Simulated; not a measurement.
## SiO2 under strain — field gradients at the nuclei

The cell is a structure deposited in the COD, relaxed with PBE at fixed cell and then changed (z compressed by 1 %, ions relaxed).

```cif
data_structure
_symmetry_space_group_name_H-M 'P 1'
_symmetry_Int_Tables_number 1
_cell_length_a 7.1600
_cell_length_b 7.1600
_cell_length_c 7.0884
_cell_angle_alpha 90.000
_cell_angle_beta 90.000
_cell_angle_gamma 90.000
_cell_volume 363.39
loop_
_atom_site_label
_atom_site_type_symbol
_atom_site_fract_x
_atom_site_fract_y
_atom_site_fract_z
_atom_site_occupancy
Si1 Si 0.25238 0.29555 0.25246 1
Si2 Si 0.24762 0.70445 0.75246 1
Si3 Si 0.75238 0.20445 0.74754 1
Si4 Si 0.74762 0.79555 0.24754 1
Si5 Si 0.04550 0.00136 0.00108 1
Si6 Si 0.45450 0.99864 0.50108 1
Si7 Si 0.54550 0.49864 0.99892 1
Si8 Si 0.95450 0.50136 0.49892 1
O9 O 0.17880 0.16850 0.07775 1
O10 O 0.32120 0.83150 0.57775 1
O11 O 0.67880 0.33150 0.92225 1
O12 O 0.82120 0.66850 0.42225 1
O13 O 0.67751 0.66912 0.07078 1
O14 O 0.82249 0.33088 0.57078 1
O15 O 0.17751 0.83088 0.92922 1
O16 O 0.32249 0.16912 0.42922 1
O17 O 0.07682 0.57490 0.67716 1
O18 O 0.57682 0.92510 0.32284 1
O19 O 0.92318 0.07490 0.82284 1
O20 O 0.42318 0.42510 0.17716 1
O21 O 0.58564 0.06864 0.67425 1
O22 O 0.41436 0.56864 0.82575 1
O23 O 0.91436 0.93136 0.17425 1
O24 O 0.08564 0.43136 0.32575 1
```

Atoms are numbered from 1 in the order listed; like atoms form one site, named after its first atom.

All values are calculated (DFT, PBE, plane waves and PAW, scalar-relativistic, 420 eV cutoff, Γ-centred 4×4×4 k-points, Fermi–Dirac smearing 0.02 eV), not measured.

Conventions: |V_zz| ≥ |V_yy| ≥ |V_xx|, η = (V_xx − V_yy)/V_zz, C_Q = eQV_zz/h. ν_Q = 3|C_Q|/[2I(2I − 1)].

17O: I = 5/2, Q = -25.58 mb. Q values from Pyykkö, Mol. Phys. 116, 1328 (2018).

| site | atoms (order as listed) | first shell | C_Q (MHz) | η | ν_Q (MHz) |
| --- | --- | --- | --- | --- | --- |
| O9 | 9, 10, 11, 12 | 2 Si at 1.62 Å, angle 149° | -6.12 | 0.13 | 0.918 |
| O13 | 13, 14, 15, 16 | 2 Si at 1.63 Å, angle 147° | -6.06 | 0.15 | 0.909 |
| O17 | 17, 18, 19, 20 | 2 Si at 1.62–1.63 Å, angle 148° | -6.08 | 0.15 | 0.912 |
| O21 | 21, 22, 23, 24 | 2 Si at 1.62–1.63 Å, angle 148° | -6.09 | 0.14 | 0.914 |

At O9, O13, O17 and O21 V_zz runs parallel to the line that joins its two neighbours (within 1°) in each case.

Si has no stable isotope with a ground-state quadrupole moment in the table, so these sites are left out.

The database positions were far from equilibrium, so the relaxed structure may not be the compound's real one.

The run behind this (24 atoms in its input) took 2.1 min on 4 threads of Intel Xeon 6975P-C (Granite Rapids), with a peak memory of 1.5 GiB. The command was `dft run input.yaml --threads 4 --pin off --max-ram 8192MiB --backend cpu --events-out ev --progress --plain --runs-dir out`. The host was shared, so the time is rough. The program was a development build.
